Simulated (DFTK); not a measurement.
# SnS (Fm-3m) in DFTK: reference runs

Aim: a first look at SnS with PBE, on the cell as given.

Program: DFTK 0.8.2. These are calculated values, not measurements. Logs are shortened: lines on timing, memory, paths and dates and some standing lists are left out, and cuts for length are marked.

**1. The structure**

The structure is cubic, space group Fm-3m (No. 225). The conventional cell has a = 5.800 Å, b = 5.800 Å, c = 5.800 Å, α = 90.00°, β = 90.00°, γ = 90.00°. Sn (site symmetry m-3m) is surrounded by 6 S at 2.90 Å. S (site symmetry m-3m) is surrounded by 6 Sn at 2.90 Å.

Measurements of this composition are mostly on another form, of space group No. 62.

**2. Single point, PBE**

Input file run.jl:

```julia
using DFTK
using PseudoPotentialData
using Unitful, UnitfulAtomic
using LinearAlgebra, Printf
include("save.jl")
disable_threading()

# lattice vectors are the columns
lattice = austrip(1u"Å") * [           0.0            2.9            2.9;
                      2.9            0.0            2.9;
                      2.9            2.9            0.0]
symbols   = [:Sn, :S]
positions = [[0.5, 0.5, 0.5],
             [0.0, 0.0, 0.0]]
pseudopotentials = PseudoFamily("dojo.nc.sr.pbe.v0_4_1.standard.upf")
elements = Dict(s => ElementPsp(s, pseudopotentials) for s in unique(symbols))
atoms    = [elements[s] for s in symbols]

build_model(lattice, positions; symmetries=true) =
    model_DFT(lattice, atoms, positions;
              functionals=PBE(),
              temperature=austrip(0.05u"eV"),
              smearing=Smearing.FermiDirac(),
              symmetries)
Ecut  = 36.0  # hartree
kgrid = [8, 8, 8]
tol   = 1e-6
to_GPa = ustrip(uconvert(u"GPa", 1u"hartree/bohr^3"))

model = build_model(lattice, positions)
basis = PlaneWaveBasis(model; Ecut, kgrid)
display(basis)
scfres = self_consistent_field(basis;
                               tol,
                               nbandsalg=AdaptiveBands(model; n_bands_converge=15))
display(scfres.energies)
@printf "Fermi level: %.6f eV\n" ustrip(auconvert(u"eV", something(scfres.εF, NaN)))
forces = compute_forces_cart(scfres)
println("Forces (eV/Å)")
for (s, f) in zip(symbols, forces)
    @printf "%-3s %12.6f %12.6f %12.6f\n" s ustrip.(auconvert.(u"eV/Å", f))...
end
stress = compute_stresses_cart(scfres)
println("Stress (GPa)")
display(round.(stress * to_GPa; digits=4))
println("Levels at the first k-point (eV): ", round.(ustrip.(auconvert.(u"eV", scfres.eigenvalues[1][1:scfres.n_bands_converge])); digits=4))
save_scf!(scfres; forces, stress)
```

Potentials or basis: dojo.nc.sr.pbe.v0_4_1.standard.upf (PBE).

On the command line:

```console
> julia --threads=1 run.jl  # save.jl only writes the numbers to a file and isn't shown; printed stress counts tension as positive; times include loading and compiling
```

Log:

```text
PlaneWaveBasis discretization:

    Ecut                 : 36.0 Ha
    fft_size             : (45, 45, 45), 91125 total points
    kgrid                : MonkhorstPack([8, 8, 8])
    num.   red. kpoints  : 512
    num. irred. kpoints  : 29

    Discretized Model(gga_x_pbe+gga_c_pbe, 3D):
        lattice (in Bohr)    : [0         , 5.48021   , 5.48021   ]
                               [5.48021   , 0         , 5.48021   ]
                               [5.48021   , 5.48021   , 0         ]
        unit cell volume     : 329.17 Bohr³

        atoms                : SSn
        pseudopot. family    : PseudoFamily("dojo.nc.sr.pbe.v0_4_1.standard.upf")

        num. electrons       : 20
        spin polarization    : none
        temperature          : 0.0018375 Ha
        smearing             : DFTK.Smearing.FermiDirac()

        terms                : Kinetic()
                               AtomicLocal()
                               AtomicNonlocal()
                               Ewald(nothing)
                               PspCorrection()
                               Hartree()
                               Xc(gga_x_pbe, gga_c_pbe)
                               Entropy()
n     Energy            log10(ΔE)   log10(Δρ)   Diag   Δtime
---   ---------------   ---------   ---------   ----   ------
  1   -89.84958334021                   -1.03    5.2    5.80s
  2   -89.87257290218       -1.64       -1.59    1.7    2.60s
  3   -89.87436511042       -2.75       -2.03    3.0    3.00s
  4   -89.87440026029       -4.45       -2.74    1.6    2.53s
  5   -89.87440365001       -5.47       -3.20    2.8    3.09s
  6   -89.87440408097       -6.37       -4.13    1.7    2.41s
  7   -89.87440410258       -7.67       -4.70    3.2    3.26s
  8   -89.87440410269       -9.96       -5.26    2.1    2.58s
  9   -89.87440410273      -10.48       -5.98    2.4    2.53s
 10   -89.87440410273      -12.27       -6.81    2.3    2.76s
Energy breakdown (in Ha):
    Kinetic             50.8464587
    AtomicLocal         -60.1134129
    AtomicNonlocal      -20.8671368
    Ewald               -56.8757443
    PspCorrection       2.5317710
    Hartree             19.8049452
    Xc                  -25.2012830
    Entropy             -0.0000019

    total               -89.874404102729
Fermi level: 5.682260 eV
Forces (eV/Å)
Sn      0.000000     0.000000     0.000000
S      -0.000000     0.000000     0.000000
Stress (GPa)
3×3 StaticArraysCore.SMatrix{3, 3, Float64, 9} with indices SOneTo(3)×SOneTo(3):
 -1.3418  -0.0     -0.0
 -0.0     -1.3418   0.0
  0.0      0.0     -1.3418
Levels at the first k-point (eV): [-16.256, -16.256, -16.256, -16.2448, -16.2448, -8.6214, 0.57, 2.8042, 2.8042, 2.8042, 10.2186, 10.2186, 10.2186, 11.3333, 11.3333]
```

Wall time 79 s (1 thread of AMD EPYC 9R45 (Zen 5), shared host); peak memory 1.7 GiB.

What came out:

```
Free energy            : -2445.6071 eV
Pressure               : 1.3 GPa
Band gap on the k mesh : 0.62 eV, direct
```

Levels at points of the mesh, in eV from the valence-band top:
```csv
k point,band 8,band 9,band 10,band 11,band 12,band 13
"(0.00, 0.00, 0.00)",-2.61,-2.61,-2.61,4.81,4.81,4.81
"(-0.50, 0.00, 0.00)",-2.40,-2.40,0.00,0.62,1.43,1.43
"(-0.50, -0.50, 0.00)",-5.87,-3.99,-3.99,3.01,5.44,5.44
```

Caveat: spin-orbit coupling is left out, which moves the levels of the heavy elements. A k mesh can miss the band edges.
